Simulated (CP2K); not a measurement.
# TaRu under changes of volume

One of the cells (16.185 Å³/atom); the others are scaled copies at fixed shape and fractional positions:

```
Ta Ru
1.0
     3.18700    0.00000    0.00000
     0.00000    3.18700    0.00000
     0.00000    0.00000    3.18700
Ta Ru
1 1
Cartesian
  1.5935 1.5935 1.5935
  0.0000 0.0000 0.0000
```

```yaml
Program: CP2K 2026.2
Functional: r2SCAN
Potentials_or_basis: POTENTIAL_UZH Ta GTH-SCAN-q13, Ru GTH-SCAN-q16; TZVP-MOLOPT-SCAN-GTH basis
Density_cutoff: 9184 eV
k_mesh: 8 × 8 × 8
Occupations: fermi-dirac, width 0.01 eV
Spin: no spin polarisation
```

```tsv
volume (Å³/atom)	energy over the lowest point (meV/atom)	pressure (GPa)
15.214	?	?
15.538	6.15	6.1
15.861	0.00	0.2
16.185	5.09	-5.1
16.509	20.21	-9.8
16.833	44.32	-14.0
17.156	76.49	-17.7
```

Question: What does the run at 15.214 Å³/atom give?

Answer: Energy over the lowest point 24.93 meV/atom; pressure 12.7 GPa.

Worked out: A Birch-Murnaghan fit of order 3 (a polynomial in V^(-2/3)) to the other rows has its minimum at 15.87 Å³/atom with B0 = V·E''(V) = 271 GPa and B' = 4.3. It gives 24.78 meV/atom at 15.214 Å³/atom, against the run's 24.93, and -dE/dV = 12.5 GPa, against 12.7.

Energies are extrapolated to zero smearing.

Caveats: the basis of atomic orbitals isn't converged, which shifts pressures, moduli and gaps.

Timing: 7 timed runs behind this (r2SCAN single point; inputs of 2 atoms) needed 2.9 to 5.1 min of wall time each (median 3.6 min), on one thread of Intel Xeon Platinum 8488C (Sapphire Rapids). Launch command: `OMP_NUM_THREADS=1 cp2k.psmp -i taru_eos.inp -o taru_eos.out`. The hosts were shared, so the times are rough.
